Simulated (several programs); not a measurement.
What each method gives for CsGeCl₃ (R3m)

CsGeCl₃ (R3m) from a database of computed structures, relaxed with r2SCAN in the unnamed code, was computed with several methods. The symmetry is R3m (No. 160, trigonal); a = 7.715 Å, c = 9.498 Å in the conventional setting, 32.64 Å³ an atom. Cs has 12 Cl at 3.87–3.89 Å; Ge has 6 Cl at 2.37–3.10 Å; Cl has 2 Ge at 2.37–3.10 Å and 4 Cs at 3.87–3.89 Å. Calculated for a static, non-magnetic cell.

```
Cs Ge Cl
1.0
     3.85765    2.22722    3.16607
    -3.85765    2.22722    3.16607
     0.00000   -4.45443    3.16607
Cs Ge Cl
1 1 3
Direct
  0.99804 0.99804 0.99804
  0.51499 0.51499 0.51499
  0.49744 0.49744 0.94809
  0.49744 0.94809 0.49744
  0.94809 0.49744 0.49744
```

Gaps and times are for a single point on this cell; volume and bulk modulus come from each method's own relaxation or energy curve at fixed shape, which is too stiff where a cell has free coordinates or axes. Times are rough, from shared hosts (Arm Neoverse V1; Arm Neoverse V2), and each method has its own mesh and cell size. A double dagger marks a value from a curve with shape and coordinates held. A star marks a curve whose lowest point is an end point. PM6 (MOPAC), PM7 (MOPAC), GFN1-xTB (tblite), GFN2-xTB (tblite) treat a cluster of cells at its zone centre, which samples few k points: where these miss a band edge, the gap comes out too large for that reason alone. Gaps from k meshes are read at a limited set of points (mesh, symmetry points, PBE's band edges), so each method's own least gap may be somewhat smaller. xTB and the PM methods were fitted mostly to molecules, and can miss a solid's gap by electronvolts. Minimal bases can be far off for gaps. Times of the plane-wave rungs are withheld (a dash), since they come from other jobs, hosts and meshes; the meshes of hybrids and Hartree-Fock don't converge their gaps to the digits shown. GLLB-SC's gap includes the derivative discontinuity. d marks a direct gap, i an indirect one (no mark: not told apart), a dash a value that wasn't computed or didn't pass its checks.

| method | kind | gap (eV) | own volume (Å³/atom) | bulk modulus (GPa) | atoms computed | processor time |
| --- | --- | --- | --- | --- | --- | --- |
| PBEsol | semilocal | – | 30.32 | – | 5 | – |
| light PBE (260 eV, its own mesh) | light plane-wave | 2.12 d | – | – | 5 | 1.5 s |
| GFN1-xTB (tblite) | tight binding | 3.96 | 28.83*‡ | – | cluster | – |
| GFN2-xTB (tblite) | tight binding | 4.57 | – | – | cluster | – |
| PM7 (MOPAC) | semi-empirical | 7.99 | – | – | cluster | – |
| PBE/SZV (CP2K) | small basis | 2.83 d | – | – | 5 | – |
| PM6 (MOPAC) | semi-empirical | 7.42 | – | – | cluster | – |
| PBE | semilocal | 2.13 d | 34.22 | 22‡ | 5 | – |
| PBE/DZVP (CP2K) | small basis | 2.15 d | 34.06‡ | 22‡ | 5 | – |
| LDA | semilocal | 1.99 d | 27.87 | – | 5 | – |
| r2SCAN | semilocal | 2.43 d | 32.64 | 25‡ | 5 | – |
| GLLB-SC (GPAW) | model potential | 3.40 | – | – | 5 | – |
| PBE+SOC | semilocal | 2.04 d | – | – | 5 | – |
| HSE06 | hybrid | 2.88 d | – | – | 5 | – |
| PBE0 | hybrid | 3.56 d | – | – | 5 | – |
| DDH-PBE0 | hybrid | 3.69 d | – | – | 5 | – |
| r2SCAN0 | hybrid | 3.76 d | – | – | 5 | – |

Against HSE06 (2.88 eV) the nearest gap at the points sampled is that of PBE/SZV (CP2K) (-0.05 eV) and the farthest that of PM7 (MOPAC) (+5.11 eV). HSE06 is only a yardstick of convenience, and nearness to it can be luck.

Volumes against r2SCAN's: PBEsol -7.1 %, PBE +4.8 %, LDA -14.6 %.

Only the rows marked +SOC include spin-orbit coupling.
